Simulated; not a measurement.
# SnS$_{2}$: a sublattice moved along a line

These are results of DFT LDA, scalar-relativistic, plane waves, PAW, not measurements. Cutoff 420 eV, Γ-centred 9×9×6 k-points, Gaussian smearing of 0.05 eV. No spin polarisation. Energies are free energies at this smearing, counted from the undisturbed cell; pressure is positive in compression.

The undisturbed cell (as given, not relaxed at this level; it stands at 3.5 GPa):

```
Sn S
1.0
     3.59830    0.00000    0.00000
    -1.79915    3.11622    0.00000
     0.00000    0.00000    5.49400
Sn S
1 2
Direct
  0.00000 0.00000 0.00000
  0.66667 0.33333 0.26390
  0.33333 0.66667 0.73610
```

The cell holds layers and no dispersion correction was added, so their binding is poorly described.

Every Sn atom is moved by x along the Cartesian unit vector (-0.500, -0.866, 0.000); the cell and all other atoms stay fixed.

```tsv
x (Å)	ΔE (meV/cell)
-0.1000	37.7
-0.0500	9.4
0.0000	0.0
0.0750	21.1
```

(1) Predict the gap on the mesh (eV) at each point.

## Answers

(1)
```csv
x (Å),gap on the mesh (eV)
-0.1000,0.88
-0.0500,0.89
0.0000,0.89
0.0750,0.89
```

Timing: 4 of the runs behind this (LDA single point; inputs of 3 atoms) took 5.2 to 22 s of wall time each, on one thread (processor not recorded). Launch command: `dft run input.yaml --threads 1 --pin off --max-ram 1228MiB --backend cpu --events-out ev --progress --plain --runs-dir out`. The program was a development build.
